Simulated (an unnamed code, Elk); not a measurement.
**Density of states of Co**

```xyz
2
Lattice="2.5190 0.0000 0.0000 -1.2595 2.1815 0.0000 0.0000 0.0000 4.0910" Properties=species:S:1:pos:R:3 pbc="T T T"
Co    0.0000    1.4543    1.0228
Co    1.2595    0.7272    3.0682
```

The geometry is COD entry 9011615, unchecked; take it as a test cell. It differs from other determinations.

Runs of this kind can end on a higher state of the open shell or of the magnetic order, so this needn't be the ground state of the method.

All numbers below come from DFT, PBE, all-electron APW+lo, Dirac cores, scalar-relativistic bands in Elk 11.2.3 with local patches.

Sampling and basis: a Γ-centred 15×15×8 k mesh, Fermi–Dirac smearing of 0.0544 eV, R·Kmax = 8 on the mean sphere radius, lmax = 10, spin-polarised from start moments Co1 up, Co2 up, ending with a cell moment of 3.29 μB; the unnamed code's LAPW agrees with Elk's plain run of this crystal in finding no gap and within 0.2 μB a magnetic atom in the moment (where the two part, Elk's levels and gaps are left out).

States per eV and cell, averaged over 0.6 eV, from -9.0 to 6.4 eV, with energies (bin centres) from the Fermi level; empty bins are left out. The partial columns, the largest 3 alone, are parts inside the muffin-tin spheres by angular momentum, or the part between the spheres (interstitial), summed over atoms of an element and both spins.

```tsv
E (eV)	spin-up	spin-down	Co d	interstitial	Co p
-8.8	0.01	0.01	0.00	0.01	0.00
-8.2	0.05	0.05	0.00	0.05	0.00
-7.6	0.08	0.08	0.00	0.08	0.01
-7.1	0.11	0.10	0.01	0.10	0.01
-6.5	0.14	0.13	0.01	0.13	0.02
-5.9	0.20	0.16	0.04	0.16	0.04
-5.3	0.41	0.20	0.17	0.24	0.05
-4.8	1.11	0.28	0.72	0.39	0.08
-4.2	1.68	0.53	1.45	0.50	0.10
-3.6	1.94	0.87	2.03	0.53	0.13
-3.0	1.99	1.23	2.52	0.51	0.13
-2.4	3.06	1.59	3.87	0.57	0.17
-1.9	2.31	1.48	3.20	0.41	0.14
-1.3	2.28	2.02	3.85	0.32	0.10
-0.7	2.71	2.65	4.89	0.33	0.11
-0.1	0.35	1.76	1.83	0.17	0.07
0.5	0.32	1.70	1.80	0.13	0.06
1.0	0.31	2.91	2.97	0.14	0.07
1.6	0.28	0.88	0.92	0.12	0.08
2.2	0.24	0.42	0.40	0.13	0.10
2.8	0.24	0.34	0.30	0.13	0.11
3.3	0.24	0.28	0.24	0.14	0.11
3.9	0.22	0.27	0.20	0.14	0.11
4.5	0.18	0.26	0.17	0.13	0.11
5.1	0.17	0.22	0.14	0.12	0.10
5.7	0.08	0.19	0.10	0.08	0.07
6.2	0.07	0.10	0.06	0.06	0.04
```

Task: Which of the resolved shells contributes most within 0.3 eV of the Fermi level?

Result: Co d, with 87 % of all states there; Co p follows with 3 %.

Task: Where is the centre of the filled Co d states between -15 eV and the top of the filled states?

Result: -2.06 eV from the Fermi level.

Wall-clock times with 2 atoms in the input: unnamed code, 1.7 min on one thread (processor not recorded). The unnamed code was a development build.
